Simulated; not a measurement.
# Calculated gradients around a point defect for SiC with Pb replacing C

Defect: Pb replacing C, cell charge -2, 54 atoms; a supercell of SiC (zinc blende type, F-43m) built from a structure deposited in the COD, with the ions relaxed around the defect (PBE).

```cif
data_Si27PbC26
_symmetry_space_group_name_H-M 'F-43m'
_symmetry_Int_Tables_number 216
_cell_length_a 13.0740
_cell_length_b 13.0740
_cell_length_c 13.0740
_cell_angle_alpha 90.000
_cell_angle_beta 90.000
_cell_angle_gamma 90.000
loop_
_atom_site_label
_atom_site_type_symbol
_atom_site_symmetry_multiplicity
_atom_site_Wyckoff_symbol
_atom_site_fract_x
_atom_site_fract_y
_atom_site_fract_z
Si1 Si 16 e 0.3966 0.1034 0.3966
Si3 Si 24 g 0.7500 0.0837 0.7500
Si5 Si 48 h 0.7500 0.9163 0.5837
Si14 Si 4 d 0.7500 0.7500 0.7500
Si18 Si 16 e 0.0833 0.5833 0.9167
Pb Pb 4 a 0.5000 0.0000 0.5000
C29 C 48 h 0.6707 0.9983 0.6707
C32 C 16 e 0.8335 0.8335 0.6665
C36 C 16 e 0.1661 0.6661 0.8339
C42 C 24 f 0.0000 0.6669 0.0000
```

One atom of each set is listed; the run and its k-mesh use a cell of 54 atoms with edges of 9.24, 9.24, 9.24 Å.

All values are calculated (DFT, PBE, plane waves and PAW, scalar-relativistic, 420 eV cutoff, Γ-centred 3×3×3 k-points, Fermi–Dirac smearing 0.01 eV, cell charge -2), not measured.

V_zz is the principal component of the electric field gradient with the largest magnitude, and η = (V_xx − V_yy)/V_zz.

Question: List the sites by distance from the defect with their parameters.

Answer: The run is not spin-polarised.

```json
{"site": "Pb", "atoms alike": "1", "distance (Å)": "0.00", "V_zz (10²¹ V/m²)": "0.00", "η": "–"}
{"site": "Si1", "atoms alike": "4", "distance (Å)": "2.34", "V_zz (10²¹ V/m²)": "-1.86", "η": "0.00"}
{"site": "C29", "atoms alike": "12", "distance (Å)": "3.16", "V_zz (10²¹ V/m²)": "-1.25", "η": "0.68"}
{"site": "Si5", "atoms alike": "12", "distance (Å)": "3.62", "V_zz (10²¹ V/m²)": "0.11", "η": "0.18"}
{"site": "C42", "atoms alike": "6", "distance (Å)": "4.35", "V_zz (10²¹ V/m²)": "0.052", "η": "0.87"}
{"site": "Si3", "atoms alike": "6", "distance (Å)": "4.75", "V_zz (10²¹ V/m²)": "-1.13", "η": "0.39"}
{"site": "C32", "atoms alike": "4", "distance (Å)": "5.34", "V_zz (10²¹ V/m²)": "0.13", "η": "0.00"}
{"site": "C36", "atoms alike": "4", "distance (Å)": "5.34", "V_zz (10²¹ V/m²)": "-0.093", "η": "0.00"}
{"site": "Si14", "atoms alike": "1", "distance (Å)": "5.66", "V_zz (10²¹ V/m²)": "0.00", "η": "–"}
{"site": "Si18", "atoms alike": "4", "distance (Å)": "5.66", "V_zz (10²¹ V/m²)": "-0.21", "η": "0.00"}
```

In the pure host every site is cubic and has no gradient, so all of these come from the defect and its images.

The impurity has 4 Si at 2.34 Å; also 12 C at 3.16 Å.

The defect repeats with the cell of 54 atoms, so it feels its images. Si3, C32, C36, Si14 and Si18 lie about as near to a second image as to the first, so V_zz and η there (zeros too) aren't those beside a lone defect. The relaxation keeps the site symmetry -43m of the start, so the impurity can't leave its site; a start off the site could end lower. The gap on the mesh is only 0.11 eV, so the electronic state itself may be unsound. A uniform background compensates the cell's charge. With a gap of 0.1 eV on this mesh, small gradients can still move by 0.1 × 10²¹ V/m² or more as the k-mesh gets denser. The cell keeps the host's lattice, and with the defect in it the PBE pressure is 10 GPa (in a charged cell this depends on the convention for the mean potential). Where η is near 1 the sign of V_zz means little.

Cost: the run behind this (54 atoms in its input) took 4.9 min of wall time on one thread of Arm Neoverse V1, with a peak memory of 1.1 GiB. The command was `dft run input.yaml --threads 1 --pin off --max-ram 3072MiB --backend cpu --events-out ev --progress --plain --runs-dir out`. The machine was shared, so the time is rough. The program was a development build.
